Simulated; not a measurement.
Runs of the program on LuSb. It takes space group Fm-3m (No. 225, cubic). The conventional cell has a = 6.079 Å, b = 6.079 Å, c = 6.079 Å, α = 90.00°, β = 90.00°, γ = 90.00°. Around Lu (site symmetry m-3m) lie 6 Sb at 3.04 Å. Around Sb (site symmetry m-3m) lie 6 Lu at 3.04 Å. The cell is a database's computed one.

| task | level | cell | smearing | gap on the mesh (eV) | pressure (GPa) | relaxed volume (Å³/atom) |
| --- | --- | --- | --- | --- | --- | --- |
| single point | PBE | as given | gaussian 0.015 eV | none | 0.5 | - |
| relaxation of cell and atoms | PBEsol+D4 | relaxed | fermi-dirac 0.05 eV | none | 0.0 | (a) |
| single point | PBE | as given | gaussian 0.016 eV | none | 0.5 | - |
| single point | PBE | as given | gaussian 0.017 eV | none | 0.5 | - |
| relaxation of cell and atoms | RPBE+D3(BJ) | relaxed | fermi-dirac 0.05 eV | - | 0.0 | 21.86 |

Alike in all rows: potentials or basis built-in PAW; no spin polarisation; k mesh 8 × 8 × 8; cutoff (eV) 420.

Q: Fill in the values left out.

A: (a) 26.48.

Caveats: the plane-wave basis is chosen anew once the cell has moved, so the energies of steps on either side of that aren't comparable (some runs); the PAW data sets come from PBE, with cores solved anew for the run's functional, which leaves a small shift of forces and pressure (some runs); pairwise dispersion overbinds metals, which lowers pressure and volume (some runs); the volume moved by over 15 % (some runs).

A k mesh can miss the band edges, and the runs leave out spin-orbit coupling on Lu, Sb.

A gap of «none» marks a metal or a gap under the smearing width.

Wall time of the runs with 2 atoms in the input: PBE single point (3 runs), 0.82 to 1.1 s each; PBEsol+D4 cell relaxation, 4.2 s; RPBE+D3(BJ) cell relaxation, 5.3 s. They ran on 2 threads of Intel Xeon 6975P-C (Granite Rapids). Launch command: `dft run input.yaml --threads 2 --pin off --max-ram 5632MiB --backend cpu --events-out ev --progress --plain --runs-dir out`. The times give a sense of scale, and aren't a controlled comparison. The hosts were shared, and the program was a development build.
